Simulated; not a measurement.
The system is SiO2.

```
CELL_PARAMETERS angstrom
4.91497 0.00000 0.00000
-2.45748 4.25649 0.00000
0.00000 0.00000 5.43130
ATOMIC_POSITIONS crystal
Si 0.46891 0.00000 0.33333
Si 0.00000 0.46891 0.66667
Si 0.53109 0.53109 0.00000
O 0.85583 0.58661 0.88178
O 0.73078 0.14417 0.54844
O 0.41339 0.26922 0.21511
O 0.14417 0.73078 0.45156
O 0.58661 0.85583 0.11822
O 0.26922 0.41339 0.78489
```

The cell comes from a database or a generator and needn't be the stable form of this composition.

Base run:

```yaml
Program: an electronic-structure code
Functional: PBE
Potentials_or_basis: PseudoDojo standard (PBE files)
Cutoff: 1143 eV
Density_cutoff: 4572 eV
k_mesh: 6 × 6 × 5
Occupations: fermi-dirac, width 0.05 eV
Spin: no spin polarisation
```

Its results: band gap on the k mesh 5.99 eV, indirect (least direct gap 6.29 eV); pressure 5.0 GPa; largest force 0.238 eV/Å.

Question: The run is repeated on the same cell with these changes: potentials or basis from PseudoDojo standard (PBE files) to built-in PAW; cutoff from 1143 eV to 420 eV (not typed: the program's choice for these potentials); k mesh from 6 × 6 × 5 to 2 × 2 × 2. What comes out?

Answer: Band gap on the k mesh 5.98 eV, indirect (least direct gap 6.25 eV); pressure 5.5 GPa; largest force 0.287 eV/Å.

Caveats: some runs use coarse meshes.

Wall time of the runs with 9 atoms in the input: PBE single point, 0.46 s; PBE band structure, 32 s. They ran on 4 threads of Arm Neoverse V2. Launch command: `dft run input.yaml --threads 4 --pin off --max-ram 11264MiB --backend cpu --events-out ev --progress --plain --runs-dir out`. The times give a sense of scale, and aren't a controlled comparison. The hosts were shared with other jobs. The program was a development build.
